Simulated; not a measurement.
# RbAu: straining the crystal, uniaxial strain along a

One table from this session's results is given with a row withheld; the runs are named, their logs left out.

Program: an electronic-structure code. Level of theory: DFT r2SCAN, scalar-relativistic, plane waves, PAW. These are calculated values, not measurements.

2 further runs of the same task are left out: 2 set aside as unsound or not needed.

## The system as given

Symmetry: Pm-3m, No. 221, cubic system. The conventional cell has a = 4.098 Å, b = 4.098 Å, c = 4.098 Å, α = 90.00°, β = 90.00°, γ = 90.00°. Rb (site symmetry m-3m) has 8 Au at 3.55 Å as nearest neighbours. Au (site symmetry m-3m) is surrounded by 8 Rb at 3.55 Å.

Coordinates:

```xyz
2
Lattice="4.0980 0.0000 0.0000 0.0000 4.0980 0.0000 0.0000 0.0000 4.0980" Properties=species:S:1:pos:R:3 pbc="T T T"
Rb    2.0490    2.0490    2.0490
Au    0.0000    0.0000    0.0000
```

This cell was relaxed beforehand with the same method: volume 34.41 Å³/atom, gap on the mesh 0.53 eV.

The unstrained cell was computed beforehand with the same settings: E(σ→0) = -16442.1088 eV for 2 atoms, gap 0.53 eV over the zone.

Set-up of the first run:

The input, input.yaml:

```yaml
crystal:
  lattice:
    - [4.03653, 0.0, 0.0]
    - [0.0, 4.1133675, 0.0]
    - [0.0, 0.0, 4.1133675]
  atoms:
    - { symbol: Rb, position: [0.5, 0.5, 0.5] }
    - { symbol: Au, position: [0.0, 0.0, 0.0] }
basis:
  ecutwfc: 500
kpoints:
  mp_grid: { grid: [10, 10, 10] }
hamiltonian:
  xc: r2scan
scf:
  occupations: { method: gaussian, width: 0.02 }
output:
  forces: true
  stress: true
  eigenvalues: true
relax:
  adjacent_minimum: "off"
  f_tol: 0.008
  max_steps: 40
  cell: { stress_tol: 0.05, fix: [a, angles] }
```

Among the steps run: The cell strained by -1.5 %; Band edges over the zone at -1.5 %; At +1.5 %; The gap over the whole zone at +1.5 %; The cell strained by -3.0 %; The gap over the whole zone at -3.0 %; The cell strained by +3.0 %; Band edges over the zone at +3.0 %; The cell strained by -4.5 %; Seeking the band edges at -4.5 %; At +4.5 %; Seeking the band edges at +4.5 %.

One of the session's tables, all rows but one given; the rest of the session is left out.

Lengths are those of the vectors of the cell that was run; stresses in GPa:

```
strain (%)  ΔE (meV/atom)  a (Å)  b (Å)  c (Å)
      -4.5            4.0  3.914  4.154  4.154
      -3.0              ?      ?      ?      ?
      -1.5            0.4  4.037  4.113  4.113
      +0.0            0.0  4.098  4.098  4.098
      +1.5            0.5  4.159  4.083  4.083
      +3.0            1.8  4.221  4.065  4.065
      +4.5            4.1  4.282  4.041  4.041
```

**Question.** Estimate the row for strain (%) = -3.0.

Worked estimate for «ΔE (meV/atom)». A straight line through the neighbours (-4.5, 4.0) and (-1.5, 0.4) gives 4.0 + (0.4 − 4.0) × (-3.0 + 4.5) / (-1.5 + 4.5) = 2.2; a parabola fitted to 3 rows on both sides gives 1.7.

**Answer.** ΔE (meV/atom): 1.8; a (Å): 3.975; b (Å): 4.131; c (Å): 4.131. In «ΔE (meV/atom)» the line misses by +0.4 and the parabola by -0.1.

ΔE is over the unstrained cell. Stress in GPa, positive in compression, on the Cartesian axes of the input.

Cost: 15 timed runs behind this (inputs of 2 atoms) took 9.4 to 38 s of wall time each (median 16 s), on one thread of Arm Neoverse V1 (where recorded). Of these: r2SCAN single point, 9.4 s; r2SCAN cell relaxation (7 runs), 16 to 38 s each. Each time covers all that its run computed. Some hosts were shared with other jobs. The program was a development build.
